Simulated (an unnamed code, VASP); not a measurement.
## One calculation of HfS2, two programs

```
Hf S
1.0
     3.63966    0.00000    0.00000
    -1.81983    3.15204    0.00000
     0.00000    0.00000    6.05556
Hf S
1 2
Direct
  0.00000 0.00000 0.00000
  0.33333 0.66667 0.23605
  0.66667 0.33333 0.76395
```

The cell is a database's computed one.

Alike in both runs: task band structure; functional PBE; k mesh 8 × 8 × 5; occupations fermi-dirac, width 0.05 eV; no spin polarisation.

|  | VASP | unnamed code |
| --- | --- | --- |
| version | VASP 6.6.1 | unnamed code |
| potentials or method | VASP PAW PBE potentials, release 64 (Hf_pv, S_h) | unnamed-code PAW |
| plane-wave cutoff (eV) | 900 | 420 |
| valence electrons in the cell | 22 | 38 |

```csv
,VASP,unnamed code,unnamed code less VASP
gap on the k mesh at the Fermi level (eV),1.22,1.20,-0.015
least direct gap on the mesh (eV),1.93,1.92,-0.008
gap along the band path (eV),1.19,1.18,-0.015
pressure (GPa),1.4,1.9,+0.49
largest component of the traceless stress (GPa),0.62,0.56,-0.059
rms of the force components (eV/Å),0.072,0.102,+0.0298
```

Atom by atom the forces differ by 0.030 eV/Å (rms over components). The two sets of potentials don't hold the same shells in valence.

Caveats: spin-orbit coupling is left out, which moves the levels of the heavy elements; this functional lacks dispersion, which binds the layers, so the pressure and a relaxed spacing across them are unreliable. As with any semilocal functional, this PBE gap is likely too small.

Cost of the runs:

- unnamed code: 14 s of wall time on 2 threads of an Intel Xeon at 2.5 GHz (Skylake/Cascade Lake), started by `dft run input.yaml --threads 2 --pin off --max-ram 5632MiB --backend cpu --events-out ev --progress --plain --runs-dir out`.

Each time is that of a single run on a host shared with other jobs, which can slow it. A run may also have computed things that aren't shown. The unnamed code was a development build.
